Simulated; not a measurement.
The system is NbRu.

```xyz
2
Lattice="3.1840 0.0000 0.0000 0.0000 3.1840 0.0000 0.0000 0.0000 3.1840" Properties=species:S:1:pos:R:3 pbc="T T T"
Ru    1.5920    1.5920    1.5920
Nb    0.0000    0.0000    0.0000
```

| Property | Result |
| --- | --- |
| Program | unnamed code |
| Task | relaxation of cell and atoms |
| Functional | PBEsol |
| Dispersion | D4 |
| Potentials or basis | built-in PAW |
| Cutoff | 420 eV (not typed: the program's choice for these potentials) |
| k mesh | 8 × 8 × 8 |
| Occupations | fermi-dirac, width 0.05 eV |
| Spin | no spin polarisation |

At the start: volume 16.14 Å³/atom.

Question: Where does the relaxation end?

Answer: It ends after 4 steps and the volume is 15.34 Å³/atom (-5.0 %); space group Pm-3m (No. 221, to 0.05 Å).

The path:
```
step  energy change (eV)  largest force (eV/Å)  volume (Å³)
   1              0.0000                0.0000        32.28
   2             -0.0609                0.0000        30.90
   3             -0.0624                0.0000        30.67
   4             -0.0620                0.0000        30.67
```

Final structure:
```
CELL_PARAMETERS angstrom
3.13020 0.00000 0.00000
0.00000 3.13020 0.00000
0.00000 0.00000 3.13020
ATOMIC_POSITIONS crystal
Ru 0.50000 0.50000 0.50000
Nb 0.00000 0.00000 0.00000
```

Caveat: the plane-wave basis is chosen anew once the cell has moved, so the energies of steps on either side of that aren't comparable; pairwise dispersion overbinds metals, which lowers pressure and volume; the PAW data sets come from PBE, with cores solved anew for the run's functional, which leaves a small shift of forces and pressure.

The PBEsol+D4 cell relaxation behind this (2 atoms in its input) took 5 s of wall time on 2 threads of Arm Neoverse V1, with a peak memory of 0.31 GiB. Launch command: `dft run input.yaml --threads 2 --pin off --max-ram 5632MiB --backend cpu --events-out ev --progress --plain --runs-dir out`. The host was shared, and the program was a development build.
